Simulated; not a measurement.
## Calculated gradients around a point defect for TiO2 with Bi replacing Ti

Defect: Bi replacing Ti, cell charge -1, 36 atoms; a supercell of TiO2 (rutile type, P4_2/mnm) built from an entry of the Crystallography Open Database (COD), with the ions relaxed around the defect (PBE).

Space group Pmmm (No. 47); a = 6.4944, b = 6.4944, c = 8.8722 Å.

| site | Wyckoff | site symmetry | x | y | z |
| --- | --- | --- | --- | --- | --- |
| Bi | 1a | mmm | 0.0000 | 0.0000 | 0.0000 |
| Ti2 | 2q | mm2 | 0.0000 | 0.0000 | 0.3415 |
| Ti4 | 1f | mmm | 0.5000 | 0.5000 | 0.0000 |
| Ti5 | 2t | mm2 | 0.5000 | 0.5000 | 0.3344 |
| Ti7 | 2s | mm2 | 0.5000 | 0.0000 | 0.1699 |
| Ti8 | 1d | mmm | 0.5000 | 0.0000 | 0.5000 |
| Ti10 | 2r | mm2 | 0.0000 | 0.5000 | 0.1700 |
| Ti11 | 1g | mmm | 0.0000 | 0.5000 | 0.5000 |
| O13 | 2i | 2mm | 0.3251 | 0.0000 | 0.0000 |
| O14 | 4w | .m. | 0.3047 | 0.0000 | 0.3357 |
| O16 | 2k | 2mm | 0.8057 | 0.5000 | 0.0000 |
| O17 | 4x | .m. | 0.7999 | 0.5000 | 0.3380 |
| O19 | 4v | m.. | 0.5000 | 0.3053 | 0.1665 |
| O20 | 2p | m2m | 0.5000 | 0.3034 | 0.5000 |
| O22 | 4u | m.. | 0.0000 | 0.7878 | 0.1962 |
| O23 | 2n | m2m | 0.0000 | 0.8004 | 0.5000 |

One atom of each set is listed.

Method: Kohn–Sham DFT, PBE, plane waves and PAW, scalar-relativistic, 420 eV cutoff, Γ-centred 3×3×2 k-points, Fermi–Dirac smearing 0.01 eV, cell charge -1.

Conventions: |V_zz| ≥ |V_yy| ≥ |V_xx|, η = (V_xx − V_yy)/V_zz, C_Q = eQV_zz/h.

Moments used: Q(209Bi) = -516.0 mb; Q(17O) = -25.58 mb; Q(47Ti) = 302.0 mb.

The last gradient column comes from a run on the pure host: its own cell of 6 atoms at the same lattice, PBE, 7×7×11 k-points, ions relaxed with PBE. Small differences can come from the two k-meshes. Its pressure is 5 GPa.

Task: What gradients do the nuclei at and around the defect feel?

Result: The run is not spin-polarised.

| site | atoms alike | distance (Å) | to the next image (Å) | V_zz (10²¹ V/m²) | η | C_Q (MHz) | V_zz (η) in the pure host |
| --- | --- | --- | --- | --- | --- | --- | --- |
| Bi | 1 | 0.00 | 6.49 | -22.1 | 0.65 | 275 | Ti -1.99 (0.09) |
| O13 | 2 | 2.11 | 4.38 | -2.28 | 0.87 | 1.41 | 2.39 (1.00) |
| O22 | 4 | 2.22 | 5.40 | 3.54 | 0.66 | -2.19 | 2.39 (1.00) |
| Ti2 | 2 | 3.03 | 5.84 | 5.01 | 0.48 | 36.6 | -1.99 (0.09) |
| O16 | 2 | 3.48 | 3.48 | 2.22 | 0.75 | -1.37 | 2.39 (1.00) |
| O14 | 4 | 3.58 | 5.41 | -2.35 | 0.81 | 1.45 | 2.39 (1.00) |
| Ti7 | 2 | 3.58 | 3.58 | -4.78 | 0.49 | -34.9 | -1.99 (0.09) |
| Ti10 | 2 | 3.58 | 3.58 | -5.00 | 0.73 | -36.5 | -1.99 (0.09) |
| O19 | 4 | 4.08 | 4.08 | 2.41 | 0.89 | -1.49 | 2.39 (1.00) |
| Ti4 | 1 | 4.59 | 4.59 | -2.44 | 0.50 | -17.8 | -1.99 (0.09) |
| O17 | 4 | 4.61 | 4.61 | -3.41 | 0.63 | 2.11 | 2.39 (1.00) |
| O23 | 2 | 4.62 | 4.62 | 2.68 | 0.21 | -1.66 | 2.39 (1.00) |
| Ti8 | 1 | 5.50 | 5.50 | -2.26 | 0.59 | -16.5 | -1.99 (0.09) |
| O20 | 2 | 5.84 | 5.84 | -3.04 | 0.79 | 1.88 | 2.39 (1.00) |

The nearest sites are listed, then the nearest (where missing) and the farthest of each element: 14 of 16 sites, with |V_zz| up to 1.54 on the others.

Against the pure host, among the host's own atoms, the gradient tensor moves most on Ti10 at 3.58 Å, by 6.09 along its most changed direction (V_zz from -1.99 to -5.00, now along another axis); on O20, the farthest listed (5.84 Å), it moves by 0.65. On O13, Ti2, O14, Ti10, O17 and O20 the largest value lies along another axis than in the host, so the two V_zz can't be compared directly.

The impurity has 6 O at 2.11–2.22 Å.

The defect repeats with the cell of 36 atoms, so it feels its images. O16, Ti7, Ti10, O19, Ti4, O17 and O23 and others lie about as near to a second image as to the first, so V_zz and η there (zeros too) aren't those beside a lone defect. The relaxation keeps the site symmetry mmm of the start, so the impurity can't leave its site; a start off the site could end lower. A uniform background compensates the cell's charge. Spin–orbit coupling is left out, which by the program's warning shifts gradients at and beside heavy atoms such as Bi by some per cent, and by up to a factor of two. The cell keeps the host's lattice, and with the defect in it the PBE pressure is 14 GPa (in a charged cell this depends on the convention for the mean potential). Where η is near 1 the sign of V_zz means little.

Time and hardware: of two timed runs behind this (inputs of 6 to 36 atoms), the shorter took 16 s of wall time and the longer 4.9 min, on one thread of Arm Neoverse V1 or Arm Neoverse V2. Launch command: `dft run input.yaml --threads 1 --pin off --max-ram 3072MiB --backend cpu --events-out ev --progress --plain --runs-dir out`. The machines were shared, so the times are rough. The program was a development build.
